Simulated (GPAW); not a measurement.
BeSe, 2 atoms in the cell. Symmetry: F-43m, No. 216, cubic system. The conventional cell has a = 5.070 Å, b = 5.070 Å, c = 5.070 Å, α = 90.00°, β = 90.00°, γ = 90.00°. Se (site symmetry -43m) has 4 Be at 2.20 Å as nearest neighbours. Be (site symmetry -43m) is surrounded by 4 Se at 2.20 Å. 

```yaml
Program: GPAW 26.7.0
Task: eps q
Functional: GLLB-SC
Potentials_or_basis: the program's PAW data sets (release 1.2.1) made for this functional
Cutoff: 650 eV
Basis: pw
k_mesh: 7 × 7 × 7
Occupations: fermi-dirac, width 0.001 eV
Spin: no spin polarisation
Kernel: ALDA
Response_ecut: 60 eV
Maxiter: 150
Response_k_mesh: 14 × 14 × 14
Response_bands: 24
```

Potentials or basis: the program's PAW data sets (release 1.2.1) made for this functional, pw.

Run with:

```bash
$ OMP_NUM_THREADS=1 python run.py
```

Hardware: 1 thread of Intel(R) Xeon(R) Platinum 8259CL CPU @ 2.50GHz (Skylake/Cascade Lake), with other jobs on the host.

**Question.** Estimate the wall time of this run.

**Answer.** It took 6.4 min on 1 thread of Intel(R) Xeon(R) Platinum 8259CL CPU @ 2.50GHz (Skylake/Cascade Lake), on a shared host, peak memory 0.51 GiB. Counts: scf iterations 34.
